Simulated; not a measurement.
**LaGe3Rh under changes of volume**

One of the cells (19.843 Å³/atom); the others are scaled copies at fixed shape and fractional positions:

```
CELL_PARAMETERS angstrom
-2.21609 2.21609 5.05065
2.21609 -2.21609 5.05065
2.21609 2.21609 -5.05065
ATOMIC_POSITIONS crystal
La 0.57868 0.57868 0.00000
Rh 0.23888 0.23888 0.00000
Ge 0.00038 0.00038 0.00000
Ge 0.84193 0.34193 0.50000
Ge 0.34193 0.84193 0.50000
```

The cell is a database's computed one.

```yaml
Program: an electronic-structure code
Functional: PBE
Potentials_or_basis: built-in PAW
Cutoff: "420 eV (not typed: the program's choice for these potentials)"
k_mesh: 9 × 9 × 9
Occupations: fermi-dirac, width 0.05 eV
Spin: no spin polarisation
```

```csv
volume (Å³/atom),energy over the lowest point (meV/atom),pressure (GPa),largest force (eV/Å)
18.653,44.82,9.9,0.265
19.050,23.94,7.0,0.190
19.446,9.99,4.4,0.122
19.843,2.22,2.0,0.071
20.240,0.00,-0.1,0.048
20.637,?,?,?
21.034,9.88,-3.7,0.155
```

Task: What does the run at 20.637 Å³/atom give?

Result: Energy over the lowest point 2.72 meV/atom; pressure -2.0 GPa; largest force 0.104 eV/Å.

Worked out: A Birch-Murnaghan fit of order 3 (a polynomial in V^(-2/3)) to the other rows has its minimum at 20.21 Å³/atom with B0 = V·E''(V) = 103 GPa and B' = 4.7 at fixed shape and positions, which overstates the stiffness. It gives 2.72 meV/atom at 20.637 Å³/atom, against the run's 2.72, and -dE/dV = -2.0 GPa, against -2.0.

Energies are extrapolated to zero smearing.

Run times: 7 timed runs behind this (PBE single point; inputs of 5 atoms) took 7.6 to 11 s of wall time each (median 8.3 s), on 2 threads of Intel Xeon 6975P-C (Granite Rapids). Launch command: `dft run input.yaml --threads 2 --pin off --max-ram 5120MiB --backend cpu --events-out ev --progress --plain --runs-dir out`. The hosts were shared, and the program was a development build.
